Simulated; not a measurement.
Crystal: TaF3.

```
Ta F
1.0
     3.90120    0.00000    0.00000
     0.00000    3.90120    0.00000
     0.00000    0.00000    3.90120
Ta F
1 3
Direct
  0.00000 0.00000 0.00000
  0.00000 0.00000 0.50000
  0.00000 0.50000 0.00000
  0.50000 0.00000 0.00000
```

Base run:

```yaml
Program: an electronic-structure code
Functional: PBEsol
Potentials_or_basis: all-electron PAW datasets made for the crystal
Cutoff: 540 eV (chosen from the basis error)
k_mesh: 7 × 7 × 7
Occupations: fermi-dirac, width 0.05 eV
Spin: no spin polarisation
```

Its results: pressure 20.5 GPa.

Problem. The run is repeated on the same cell with these changes: functional from PBEsol to LDA; potentials or basis from all-electron PAW datasets made for the crystal to all-electron LAPW, scalar-relativistic; cutoff from 540 eV (chosen from the basis error) to 467 eV (chosen from the basis error). What comes out?

Solution. Pressure 15.6 GPa.

Caveats: so large a pressure means that the cell lies far from this level's equilibrium, or that cutoff or potentials fall short (some runs); the density of states is complete only up to the lowest level of the last band computed (some runs).

The runs don't all hold the same shells in valence.

Run times: of two timed runs behind this (inputs of 4 atoms), the shorter took 6.6 s of wall time and the longer 21 s, on 2 threads of Arm Neoverse V2. Of these: LDA band structure, 21 s. The hosts were shared, so the times are rough. The program was a development build.
